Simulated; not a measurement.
# Yb (Fm-3m) in the unnamed code: settings compared, part 2 of 2

The unnamed code. The steps go on from the part before.

### Step 4. Optical spectrum, PBE+U, collinear spin, ferromagnetic start

Contents of input.yaml:

```yaml
crystal:
  lattice: { a: 5.4862, b: 5.4862, c: 5.4862, alpha: 90.0, beta: 90.0, gamma: 90.0 }
  space_group: 225
  reduce_to_primitive: true
  atoms:
    - { symbol: Yb, wyckoff: "4a", position: [0.0, 0.0, 0.0], spin: 1.0 }
hamiltonian:
  xc: pbe
  pseudopotentials: { kind: paw, accuracy: standard }
  hubbard:
    sites: [{ species: Yb, l: f, u_eff: 6.0 }]
    projectors: all-electron-ortho-atomic
magnetization:
  spin_polarized: true
kpoints:
  mp_grid: { grid: [8, 8, 8] }
scf:
  occupations: { method: fermi_dirac, width: 0.01 }
  n_extra_bands: 12
output:
  eigenvalues: true
  optics: { e_range: [0, 14], sigma: 0.1, nscf_kmesh: { grid: [11, 11, 11] } }
```

Potentials or basis: SSSP efficiency PAW.

Command:

```sh
> dft run input.yaml --threads 1 --pin off --max-ram 2560MiB --backend cpu --events-out ev --progress --plain --runs-dir out
```

The program printed:

```text
Warning: the checks of this Yb dataset prove no rule for summing its radial tables, as where they were carried onto another mesh than they were made on, and Gregory's rule is taken, under which a leading mesh point left out moves its sums only by what lay on the interval it spanned. That does not make them correct, and they differ from Quantum ESPRESSO's on this file; a re-export a fraction of a mesh step off can move them. hamiltonian.pseudopotentials.radial_quadrature: simpson_from_first_knot sums it by `pw.x`'s rule; on a PAW file no value gives `pw.x`'s numbers. What more to know: hamiltonian.pseudopotentials.radial_quadrature, in the input reference
Warning: RAYON_NUM_THREADS=1 ignored (pool sized by the plan → 1); use --threads N
crystal.space_group: 225 is read as Fm-3m: the typed cell holds Yb4 (Yb 4a). Least distances (Å): Yb–Yb 3.879
Yb: projections on atomic orbitals take those of the free atom [Kr 4d10] 4f14 5s2 5p6 5d0 6s2, of charge +0.00 (hamiltonian.pseudopotentials.projection_atoms); the dataset's partial waves leave at most 3.2e-4 of an orbital's norm unspanned inside its sphere
scf.n_extra_bands = 12 over 12 filled bands (N_el = 24.0): the run solves 24 bands
Engine: dft, aarch64-unknown-linux-gnu
[... 194 lines left out ...]
--- Band table (eV; the first three rows and the last of 58) ---
  k-point 0 ↑: bands = ["-41.7985", "-14.1501", "-14.1501", "-14.1501", "4.7004", "7.3456", "7.4191", "7.4191", "7.4191", "7.5145", "7.5145", "7.5145", "12.4042", "12.4042", "12.4042", "14.2834", "14.2834", "18.5773", "20.9161", "20.9161", "20.9161", "22.4950", "27.7628", "27.7628"]
  k-point 1 ↑: bands = ["-41.7972", "-14.1831", "-14.1546", "-14.1546", "5.0151", "7.3579", "7.4130", "7.4292", "7.4292", "7.4984", "7.4984", "7.5150", "11.9763", "12.5472", "12.5472", "14.1205", "14.1205", "19.1841", "19.6232", "21.5323", "21.5323", "23.7818", "25.6333", "26.3547"]
  k-point 2 ↑: bands = ["-41.7942", "-14.2615", "-14.1655", "-14.1655", "5.8910", "7.3748", "7.4109", "7.4457", "7.4457", "7.4715", "7.4715", "7.5162", "11.1070", "12.6061", "12.6061", "14.2406", "14.2406", "17.8648", "20.2790", "22.5555", "22.6219", "22.6219", "24.5647", "24.5647"]
  k-point 28 ↓: bands = ["-41.7859", "-14.2930", "-14.2930", "-14.2314", "7.3918", "7.4204", "7.4204", "7.4644", "7.4661", "7.4661", "7.5000", "9.6230", "10.3256", "10.3256", "12.0373", "15.8730", "16.0658", "16.4540", "16.4540", "19.3447", "24.1812", "24.7430", "24.7430", "27.2761"]
Occupation matrices written to <dir>
```

occupation_matrices:

```text
# The occupation matrices of the corrected shells as a run of the unnamed code 0.0.0 ended. An entry of
# hamiltonian.hubbard.sites starts from them by `starting_ns: <path of this file>`, where that key's refused
# combinations let it.
[... 30 lines left out ...]
      - [1.473108879887844e-16, -8.256030136887665e-18, 4.2766269990396e-17, 0.9981804736784053, 1.0317920088741446e-19, -1.0601358488716416e-17, -5.5132527503835155e-17]
      - [6.256524161599164e-17, -4.2732071035150605e-17, -8.578749689791554e-18, 1.0381447559785519e-19, 0.9950169814589866, 5.494353327747904e-17, -1.050829074363685e-17]
      - [2.727446090158847e-19, 0.0005354743108334805, -3.1241963226527614e-17, -1.0582617884758415e-17, 5.49319924535727e-17, 0.9974891793156793, 1.0164395367051604e-20]
      - [-4.2690460541616737e-19, 3.1565529812378756e-17, -0.0005354743108333094, -5.514523299804397e-17, -1.0507443710689596e-17, 6.776263578034403e-21, 0.9974891793156793]
```

It took 3.6 min on 1 thread of Arm Neoverse V1, shared host; peak memory 1 GiB.

Results:

| Item | Value |
| --- | --- |
| Free energy | -13756.3290 eV |
| Band gap on the k mesh | none (metal or under the smearing width) |
| Net moment | 0.02 μB per cell |
| Absolute moment | 0.02 μB per cell |

Dielectric function (mean over the directions given):
```
energy (eV)  real part  imaginary part
       0.30     -78.02           98.57
       0.60     -18.80           39.14
       1.00      -1.06           27.93
       1.30      -4.58           26.64
       1.70      -8.63           20.22
       2.00      -9.01           13.42
       2.40      -8.31            9.10
       2.70      -6.86            6.27
       3.10      -4.90            4.89
       3.40      -4.51            3.97
       3.80      -3.50            2.58
       4.10      -2.66            2.00
       4.50      -1.55            1.51
       4.80      -0.83            1.73
       5.20      -1.03            2.12
       5.50      -1.14            1.93
       5.90      -0.85            1.24
       6.20      -0.47            1.10
       6.60      -0.07            1.11
       6.90       0.20            1.39
       7.30      -0.08            1.88
       7.60      -0.60            1.44
       8.00      -0.38            1.14
       8.30      -0.28            1.19
       8.70      -0.71            0.84
       9.00      -0.43            0.44
       9.40      -0.15            0.31
       9.70       0.01            0.24
      10.10       0.19            0.22
      10.40       0.29            0.21
      10.80       0.39            0.21
      11.10       0.44            0.20
      11.50       0.53            0.19
      11.80       0.59            0.21
      12.20       0.62            0.22
      12.50       0.62            0.21
      12.90       0.65            0.20
      13.20       0.68            0.14
      13.60       0.77            0.13
      14.00       0.82            0.15
```

Eigenvalues of the final occupation matrices:
| site | spin | trace | eigenvalues |
| --- | --- | --- | --- |
| site 1 | 1 | 6.98 | 0.99 1.00 1.00 1.00 1.00 1.00 1.00 |
| site 1 | 2 | 6.98 | 0.99 1.00 1.00 1.00 1.00 1.00 1.00 |

Caveat: the magnetic or orbital state may not be the lowest; spectra need much finer meshes, so this one isn't converged; independent-particle spectra lack excitons; the intraband (Drude) part of a metal's response may be missing; spin-orbit coupling is left out, which moves the levels of the heavy elements. The state reached can hang on the start; a lower one may exist.

### Step 5. Band structure, RPBE+D3(BJ)+U, collinear spin, ferromagnetic start

Contents of input.yaml:

```yaml
crystal:
  lattice:
    - [0.0, 2.7431, 2.7431]
    - [2.7431, 0.0, 2.7431]
    - [2.7431, 2.7431, 0.0]
  atoms:
    - { symbol: Yb, position: [0.0, 0.0, 0.0], spin: 1.0 }
hamiltonian:
  xc: rpbe
  pseudopotentials: { kind: paw, source: jth }
  dispersion: d3bj
  hubbard:
    sites: [{ species: Yb, l: f, u_eff: 8.0 }]
    projectors: atomic
    double_counting: amf
magnetization:
  spin_polarized: true
kpoints:
  mp_grid: { grid: [8, 8, 8] }
  band_path:
    path:
      - [[0.0, 0.0, 0.0], [0.5, 0.0, 0.5], [0.5, 0.25, 0.75], [0.375, 0.375, 0.75], [0.0, 0.0, 0.0], [0.5, 0.5, 0.5], [0.625, 0.25, 0.625], [0.5, 0.25, 0.75], [0.5, 0.5, 0.5], [0.375, 0.375, 0.75]]
      - [[0.625, 0.25, 0.625], [0.5, 0.0, 0.5]]
    npoints: 14
scf:
  occupations: { method: tetrahedron }
  n_extra_bands: 1
output:
  forces: true
  stress: true
  fatbands: false
```

Potentials or basis: JTH PAW.

Command:

```sh
> dft run input.yaml --threads 1 --pin off --max-ram 2560MiB --backend cpu --events-out ev --progress --plain --runs-dir out
```

Run time: 38 s. Hardware: 1 thread of Arm Neoverse V1, shared host; peak memory 0.49 GiB.

It converged, with:

```
Free energy             : -13770.4229 eV
Pressure                : -13.4 GPa
Band gap along the path : none (metal or under the smearing width)
Net moment              : 0.00 μB per cell
Absolute moment         : 0.00 μB per cell
```

Levels at the corners of the path, in eV from the Fermi level:
Spin up:
```csv
point,band 9,band 10,band 11,band 12,band 13
Γ,-0.64,-0.64,-0.64,-0.13,2.60
X,-0.65,-0.59,-0.59,0.00,0.18
W,-0.62,-0.62,-0.01,0.00,0.66
K,-0.63,-0.58,-0.23,-0.01,0.07
Γ,-0.64,-0.64,-0.64,-0.13,2.60
L,-0.66,-0.58,-0.58,-0.15,0.20
U,-0.63,-0.58,-0.23,-0.01,0.07
W,-0.62,-0.62,-0.01,0.00,0.66
L,-0.66,-0.58,-0.58,-0.15,0.20
K,-0.63,-0.58,-0.23,-0.01,0.07
U,-0.63,-0.58,-0.23,-0.01,0.07
X,-0.65,-0.59,-0.59,0.00,0.18
```
Spin down:
```tsv
point	band 10	band 11	band 12	band 13
Γ	-0.64	-0.64	-0.13	2.60
X	-0.59	-0.59	0.00	0.18
W	-0.62	-0.01	0.00	0.66
K	-0.58	-0.23	-0.01	0.07
Γ	-0.64	-0.64	-0.13	2.60
L	-0.58	-0.58	-0.15	0.20
U	-0.58	-0.23	-0.01	0.07
W	-0.62	-0.01	0.00	0.66
L	-0.58	-0.58	-0.15	0.20
K	-0.58	-0.23	-0.01	0.07
U	-0.58	-0.23	-0.01	0.07
X	-0.59	-0.59	0.00	0.18
```

Eigenvalues of the final occupation matrices:
| site | spin | trace | eigenvalues |
| --- | --- | --- | --- |
| site 1 | 1 | 6.85 | 0.90 0.99 0.99 0.99 0.99 0.99 0.99 |
| site 1 | 2 | 6.85 | 0.90 0.99 0.99 0.99 0.99 0.99 0.99 |

Caveat: the magnetic or orbital state may not be the lowest; spin-orbit coupling is left out, which moves the levels of the heavy elements; pairwise dispersion overbinds metals, which lowers pressure and volume; with tetrahedron occupations forces and stress needn't match the slope of the energy; the starting moments weren't kept. The state reached can hang on the start; a lower one may exist.

### Step 6. Phonons, PBEsol+U, collinear spin, random start (volume scaled by 1.08)

Contents of input.yaml:

```yaml
crystal:
  lattice:
    - [0.0, 2.8143810116, 2.8143810116]
    - [2.8143810116, 0.0, 2.8143810116]
    - [2.8143810116, 2.8143810116, 0.0]
  atoms:
    - { symbol: Yb, spin: -0.9, position_ang: [0.0, 0.0, 0.0] }
hamiltonian:
  xc: pbesol
  pseudopotentials: { kind: paw, level: accurate }
  hubbard: { sites: [{ species: Yb, l: f, u_eff: 6.0 }] }
magnetization:
  spin_polarized: true
kpoints:
  mp_grid: { grid: [6, 6, 6] }
scf:
  occupations: { method: fermi_dirac, width: 0.05 }
phonons:
  method: dfpt
  qmesh: [2, 2, 2]
  temperatures: { t_max: 1000, t_step: 100 }
  qpath:
    path:
      - [[0.0, 0.0, 0.0], [0.5, 0.0, 0.5], [0.5, 0.25, 0.75], [0.375, 0.375, 0.75], [0.0, 0.0, 0.0], [0.5, 0.5, 0.5], [0.625, 0.25, 0.625], [0.5, 0.25, 0.75], [0.5, 0.5, 0.5], [0.375, 0.375, 0.75]]
      - [[0.625, 0.25, 0.625], [0.5, 0.0, 0.5]]
    npoints: 8
```

Potentials or basis: unnamed-code PAW earlier set.

Command:

```sh
> dft run input.yaml --threads 1 --pin off --max-ram 2560MiB --backend cpu --events-out ev --progress --plain --runs-dir out
```

The program printed:

```text
Warning: RAYON_NUM_THREADS=1 ignored (pool sized by the plan → 1); use --threads N
Yb: projections on atomic orbitals take those of the free atom [Kr 4d10] 4f14 5s2 5p6 5d0 6s2, of charge +0.00 (hamiltonian.pseudopotentials.projection_atoms); the dataset's partial waves leave at most 1.2e-5 of an orbital's norm unspanned inside its sphere
[... 1 set-up line as earlier in the session ...]
Pseudopotentials: kind: paw, level: accurate
Pseudopotential: Yb, paw, valence charge 24, recommended cutoff 900 eV (high), Yb.paw
Functional definition: PBEsol
  exchange = pbesol_x
  correlation = pbesol_c
Crystal: 1 atoms, lattice volume = 44.584 Å³
Basis set: ecut = 900 eV, 2733 PW (Γ), exchange–correlation on 120×120×120 points (8 copies of the dense FFT grid, shifted against one another)
[... 65 lines left out ...]
Occupation matrices written to <dir>
--- Phonons (Γ-DFPT): 1 representative perturbation + reference, on 30 of 216 k-points (Σ response iterations 8) ---
  k mesh reduced under 8 symmetry operations, with k and −k counted as one. Each operation leaves every solved perturbation unchanged. A smaller set is not considered because the run has a Hubbard term
  ASR residual: 2.234e-4 → 0.000e0 eV/Å²; symmetrization residual: 1.606e-19 eV/Å²
  ASR residual per site (eV/Å²): 2.23e-4
  Γ frequencies (cm⁻¹): 0.00 0.00 0.00
--- Phonons (arbitrary-q DFPT): 3 irreducible q on the 2×2×2 mesh ---
  q = [0.0000, 0.0000, 0.0000] (star 1, of the zone-centre solve; hermiticity 7.19e-16, symmetrization 6.07e-16): -0.00 0.00 0.00
  q = [0.0000, 0.0000, -0.5000] (star 4, 1 solved perturbation in 60 linear systems a pass and spin channel, the states on 32 of 216 k-point pairs; hermiticity 3.67e-12, symmetrization 1.03e-10): 38.01 38.01 61.87
  q = [0.0000, -0.5000, -0.5000] (star 3, 2 solved perturbations in 60 linear systems a pass and spin channel, the states on 30 of 216 k-point pairs; hermiticity 4.00e-12, symmetrization 4.89e-11): 56.63 56.63 62.40
  sum rule: each row above includes the acoustic sum rule's correction from the zone centre's row sums; it moved no ω² by more than (0.59 cm⁻¹)²
  mesh force constants: q→R imaginary residual 0.00e0; ASR residual 2.234e-4 → 0.000e0 eV/Å²; symmetrization residual 4.719e-16 eV/Å²
  interpolated dispersion: 82 rows × 3 modes
  density of states and harmonic sums: on the 20×20×20 q-mesh, interpolated from the force constants of a 2×2×2 supercell (no non-analytic term)
  largest difference from the sums on the solved wave vectors: F 1.06e-1 eV, S 1.38e-4 and C_V 3.23e-5 eV/K
  zero-point energy: 0.008902 eV/cell   skipped modes (ω ≤ 0): 3   left out of the sums: 1.25e-4 of the cell's modes: C_V's classical limit lies that fraction below 3 k_B per atom; for a crystal, a wire or a layer, F and S can be off by more, and a phonons.interpolated_qmesh denser along its periods is the remedy for the sampling
```

phdos.tsv:

```text
# omega_inv_cm	omega_thz	g_bin_mean(omega)[modes/inv_cm]
# format = dft-phdos/2
# interpolated_qmesh = 20 20 20
# force_constants_supercell = 2 2 2
# lo_to_splitting: not included (the non-analytic LO-TO correction is not applied to the interpolated dynamical matrix; polar crystals: no LO-TO splitting at GAMMA, and LO and other optical branches, acoustic branches and sound speeds, and with them the density of states and the thermodynamics, can be off between the wave vectors that the force constants were sampled on, most near GAMMA; a larger extent of the force constants narrows that region and is not shown to mend the acoustic slopes)
# g_bin_mean(omega): the modes in a bin one row spacing wide, centred on omega, divided by that spacing. A flat band (one whose frequency is the same at every q-point) is counted whole in the row whose bin holds it (on the edge of two bins, in the lower row). The modes of the run's own cell are the sum of g_bin_mean times the row spacing in inv_cm (a plain sum, not the trapezoid rule); for a one-atom cell on a GAMMA-only q-mesh every row is zero, so that sum is 0, not 3
0.000000	0.000000	7.821233e-9
0.124803	0.003741	2.033520e-7
0.249605	0.007483	7.664808e-7
0.374408	0.011224	1.705029e-6
0.499211	0.014966	3.018996e-6
0.624014	0.018707	4.708382e-6
[... 493 lines left out ...]
62.276552	1.867004	2.588700e-3
62.401355	1.870746	9.956538e-5
```

It took 2.9 min on 1 thread of Arm Neoverse V1, shared host; peak memory 1.8 GiB.

What came out:

```
Free energy              : -13689.4126 eV
Net moment               : 0.00 μB per cell
Absolute moment          : 0.00 μB per cell
Highest phonon frequency : 62 cm⁻¹
```

Phonon frequencies in cm⁻¹ (negative: imaginary):
```tsv
q point	frequencies
(0.000, 0.000, 0.000)	0 0 0
(0.000, 0.000, -0.500)	38 38 62
(0.000, -0.500, -0.500)	57 57 62
```

Eigenvalues of the final occupation matrices:
```tsv
site	spin	trace	eigenvalues
site 1	1	6.99	1.00 1.00 1.00 1.00 1.00 1.00 1.00
site 1	2	6.99	1.00 1.00 1.00 1.00 1.00 1.00 1.00
```

Caveat: the magnetic or orbital state may not be the lowest; spin-orbit coupling is left out, which moves the levels of the heavy elements; the q mesh is small, so phonon branches between its points and thermal values are rough; the PAW data sets come from PBE, with cores solved anew for the run's functional, which leaves a small shift of forces and pressure.

### Step 7. The reference run

An earlier run on the cell as given: functional PBE; potentials or basis unnamed-code PAW; cutoff 420 eV (not typed: the program's choice for these potentials); k mesh 8 × 8 × 8; occupations fermi-dirac, width 0.05 eV; collinear spin, ferromagnetic start; starting moments [1.0] μB.

- Pressure: -2.1 GPa
- Band gap on the k mesh: none (metal or under the smearing width)
- Net moment: 0.00 μB per cell
- Absolute moment: 0.00 μB per cell

### Step 8. Overview

```tsv
task	level	potentials or basis	spin	U	cell	k mesh	cutoff (eV)	smearing	points for each segment of the path	hubbard projectors	broadening	double counting	q mesh	other keys	gap on the mesh (eV)	pressure (GPa)	moment (μB)
projected density of states	BLYP	PseudoDojo 3+ lanthanides	collinear, ferromagnetic start	-	as given	8 × 8 × 8	680	tetrahedron	-	-	-	-	-	-	none	-7.6	0.00
band structure	BLYP	JTH PAW	collinear, ferromagnetic start	-	volume scaled by 1.15	8 × 8 × 8	720	methfessel-paxton 0.1 eV	14	-	-	-	-	-	none	-2.9	0.00
optical spectrum	PBE+U	SSSP efficiency PAW	collinear, ferromagnetic start	Yb f U = 6 eV	as given	8 × 8 × 8	544	fermi-dirac 0.01 eV	-	all-electron-ortho-atomic	0.1 eV	fll (the default)	-	-	none	-	0.02
band structure	RPBE+D3(BJ)+U	JTH PAW	collinear, ferromagnetic start	Yb f U = 8.0 eV	as given	8 × 8 × 8	720	tetrahedron	14	atomic	-	amf	-	scf.n_extra_bands = 1	-	-13.4	0.00
phonons	PBEsol+U	unnamed-code PAW earlier set	collinear, random start	Yb f U = 6 eV	volume scaled by 1.08	6 × 6 × 6	900	fermi-dirac 0.05 eV	8	ortho-atomic (the default)	-	fll (the default)	2 × 2 × 2	-	-	-	0.00
single point	PBE	unnamed-code PAW	collinear, ferromagnetic start	-	as given	8 × 8 × 8	420	fermi-dirac 0.05 eV	-	-	-	-	-	-	none	-2.1	0.00
```

Caveats: spin-orbit coupling is left out, which moves the levels of the heavy elements; the starting moments weren't kept (some runs); the magnetic or orbital state may not be the lowest (some runs); with tetrahedron occupations forces and stress needn't match the slope of the energy (some runs); the potentials were made for another functional, which shifts forces and pressure (some runs); the 4f electrons are frozen in the core as for a trivalent ion, so they carry no moment and show no levels, and Eu and Yb are often divalent (some runs); spectra need much finer meshes, so this one isn't converged (some runs).

Absolute energies hang on the potentials; compare differences alone.
